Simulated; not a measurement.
**NbC (Niobocarbide): single point with PBE**

NbC (Niobocarbide):

```
CELL_PARAMETERS angstrom
0.00000 2.23455 2.23455
2.23455 0.00000 2.23455
2.23455 2.23455 0.00000
ATOMIC_POSITIONS crystal
Nb 0.00000 0.00000 0.00000
C 0.50000 0.50000 0.50000
```

```json
{
 "Program": "unnamed code",
 "Task": "single point",
 "Functional": "PBE",
 "Potentials or basis": "built-in PAW",
 "Cutoff": "420 eV (not typed: the program's choice for these potentials)",
 "k mesh": "10 × 10 × 10",
 "Occupations": "gaussian, width 0.022 eV",
 "Spin": "no spin polarisation"
}
```

```json
{"Pressure": "3.2 GPa", "Band gap on the k mesh": "none (metal or under the smearing width)"}
```

Levels at points of the mesh, in eV from the Fermi level:
```tsv
k point	band 5	band 6	band 7	band 8	band 9	band 10	band 11	band 12	band 13
(0.00, 0.00, 0.00)	-13.28	-1.15	-1.15	-1.15	-0.06	-0.06	-0.06	0.51	0.51
(0.00, 0.00, -0.50)	-9.62	-7.40	-4.97	-4.97	2.29	2.29	3.73	5.94	9.08
(0.00, -0.50, -0.50)	-11.95	-4.02	-3.69	-1.15	-1.15	2.15	3.39	3.39	6.63
```

Run time: 0.28 s on 2 threads of AMD EPYC 9R45 96-Core Processor (Zen 5), on a shared host, peak memory 0.34 GiB.
